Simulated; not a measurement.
# Hf3N4: the band gap up the ladder of functionals

An exercise on one series of results from a longer session: the logs are not shown, and one member is left open.

Program: an electronic-structure code. PAW datasets, plane waves. Spin-unpolarised throughout; all numbers are computed.

## The cell

The cell was relaxed beforehand with r2SCAN.

It is trigonal, R-3m (No. 166); a = 3.395 Å, c = 25.240 Å in the conventional setting, 12.00 Å³ an atom. Near Hf stand 7 N at 2.03–2.58 Å; near Hf stand 6 N at 2.26 Å; near N stand 6 Hf at 2.26–2.58 Å; near N stand 4 Hf at 2.03–2.26 Å.

Coordinates:

Space group R-3m:H (No. 166). a = 3.395 Å, b = 3.395 Å, c = 25.240 Å, α = 90.00°, β = 90.00°, γ = 120.00°
```
atom  site  symmetry       x       y       z
  Hf    6c        3m  0.3333  0.6667  0.8885
  Hf    3a       -3m  0.0000  0.0000  0.0000
   N    6c        3m  0.6667  0.3333  0.9552
   N    6c        3m  0.0000  0.0000  0.8678
```

Set-up of the first run:

input.yaml reads:

```yaml
crystal:
  lattice:
    - [1.6973623794, 0.9799726265, 8.4132774802]
    - [-1.6973623794, 0.9799726265, 8.4132774802]
    - [0.0, -1.9599452535, 8.4132774802]
  atoms:
    - { symbol: Hf, position: [0.2218708828, 0.2218708828, 0.2218708828] }
    - { symbol: Hf, position: [0.7781291172, 0.7781291172, 0.7781291172] }
    - { symbol: Hf, position: [0.0, 0.0, 0.0] }
    - { symbol: "N", position: [0.6218828385, 0.6218828385, 0.6218828385] }
    - { symbol: "N", position: [0.8677702242, 0.8677702242, 0.8677702242] }
    - { symbol: "N", position: [0.1322297758, 0.1322297758, 0.1322297758] }
    - { symbol: "N", position: [0.3781171615, 0.3781171615, 0.3781171615] }
kpoints:
  mp_grid: { grid: [8, 8, 8] }
  band_path:
    path:
      - [[0.0, 0.0, 0.0], [0.5, 0.5, 0.5], [0.8242883826105, 0.1757116173895, 0.5]]
      - [[0.5, -0.1757116173895, 0.1757116173895], [0.5, -1.314961670617e-16, -1.806537786315e-16], [0.0, 0.0, 0.0], [0.3378558086947, -0.3378558086947, -2.141487591988e-34]]
      - [[0.6621441913053, 2.690484107177e-17, 0.3378558086947], [0.5, 9.519746177937e-17, 0.5], [0.0, 0.0, 0.0]]
    npoints: 10
hamiltonian:
  xc: pbe
scf:
  occupations: { method: fermi_dirac, width: 0.02 }
  n_extra_bands: 5
output:
  forces: true
  stress: true
  eigenvalues: true
  write_density: true
  write_potential: true
  elf: true
  volumetric_format: npy
```

Run with:

```console
dft run input.yaml --threads 4 --pin off --max-ram 5529MiB --backend cpu --events-out ev --progress --plain --runs-dir out
```

Among the steps run: PBE bands along the symmetry lines; r2SCAN; HSE06 at the same geometry; Single point with PBE+SOC; Single point with PBE0.

One of the session's tables, all rows but one given; the rest of the session is left out.

```
  level  gap (eV)
    PBE         ?
 r2SCAN      1.45
  HSE06      2.00
PBE+SOC      1.14
   PBE0      2.69
```

Estimate the missing values for PBE.

As computed: gap (eV): 1.13. In the column «gap (eV)» it is the lowest.

Meshes: PBE 8×8×8, r2SCAN 8×8×8, HSE06 6×6×6, PBE+SOC 8×8×8, PBE0 6×6×6

In words: The gap runs from 1.13 eV (PBE) to 2.69 eV (PBE0). PBE reaches 57 % of the HSE06 value, and r2SCAN 73 %. PBE0 lies 0.69 eV above HSE06, which differs from it by screening the long-range exchange.

Limits of these values: Warnings in the runs' records: stress exchange threshold loose, stress scf threshold loose.

Cost: 5 timed runs behind this (inputs of 7 atoms) needed 14 s to 10 min of wall time each (median 65 s), on 4 threads of AMD EPYC (Zen 3). Of these: PBE band structure, 14 s; r2SCAN single point, 18 s; PBE0 single point, 9.5 min; HSE06 single point, 10 min. This isn't a like-for-like benchmark. The hosts were shared, so the times are rough. The program was a development build.
